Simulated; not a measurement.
Theory: DFT PBE, scalar-relativistic, plane waves, PAW. All cells share a 420 eV cutoff and Γ-centred k meshes spaced at most about 0.3 Å⁻¹ (about 0.25 or finer for metals, 2π included). No spin polarisation.

These are static total energies at zero pressure.

Two forms of GeP3 were relaxed alike.

A.

Space group R-3m:H (No. 166). a = 7.094 Å, b = 7.094 Å, c = 10.137 Å, α = 90.00°, β = 90.00°, γ = 120.00°
```json
{"atom": "Ge", "site": "6c", "symmetry": "3m", "x": "0.3333", "y": "0.6667", "z": "0.9283"}
{"atom": "P", "site": "18h", "symmetry": ".m", "x": "0.5075", "y": "0.4925", "z": "0.2801"}
```

B.

Space group R3m:H (No. 160). a = 3.531 Å, b = 3.531 Å, c = 19.817 Å, α = 90.00°, β = 90.00°, γ = 120.00°
```csv
atom,site,symmetry,x,y,z
Ge,3a,3m,0.3333,0.6667,0.2788
P,3a,3m,0.0000,0.0000,0.1139
P,3a,3m,0.6667,0.3333,0.2187
P,3a,3m,0.3333,0.6667,0.0553
```

Question: Which form is favoured at zero pressure, and by what margin per atom?

Answer: A is lower, by 100 meV/atom. A has space group R-3m (No. 166), 18.4 Å³/atom and no gap on its mesh; B has space group R3m (No. 160), 17.8 Å³/atom and no gap. Counting P atoms around Ge (those within 1.25 times the shortest such distance or 1.15 times the sum of covalent radii; a plus sign parts nearer from farther groups), A has Ge 3+3 and B has Ge 3. A holds P–P units of three or more atoms (shortest 2.23 Å); B holds P–P nets (shortest 2.35 Å). In A, around Ge lie 3 P at 2.49 Å and 3 P at 2.88 Å; P is surrounded by 2 P at 2.23 Å, 1 Ge at 2.49 Å and 1 Ge at 2.88 Å. In B, Ge is surrounded by 3 P at 2.36 Å; around P on its first site lie 3 P at 2.35 Å; P on its second site has 3 Ge at 2.36 Å; 1 more site not described. Origin: A, reached from a cell as deposited in COD, among other starts; B, invented. Shaken at random and relaxed again, A came back. Checks on A: no imaginary mode at Γ (other wave vectors untested).

No dispersion correction is applied, so the spacing and binding between layers, chains or molecules are poorly described (R3m), and this can change margins and order among such cells. In R3m an odd number of electrons in the primitive cell allows no gap without spin; a larger cell or a magnetic state could open one. Cells without such a test can be saddle points.

The R-3m form, the known layered structure of GeP3, lies 100 meV/atom below the invented R3m cell. The likely reason is how each accommodates phosphorus. In R-3m, P forms rings with ordinary single bonds of 2.23 Å and completes its three-fold bonding with Ge. R3m instead separates the elements into a pure P net and a GeP net that must share one lattice constant, which stretches the P–P bonds to a weakened 2.35 Å, although its Ge–P bonds of 2.36 Å are normal.

Three bonds and a lone pair on Ge would need one electron more per formula unit than is available. In R-3m this deficiency is probably eased by delocalised bonding across the layers, in keeping with the long Ge–P distances of 2.49 and 2.88 Å. Such interlayer overlap also fits the absence of a gap despite an even electron count, and bulk GeP3 is indeed known as a metal. The ranking does not address stability against separation into Ge and P or other germanium phosphides.
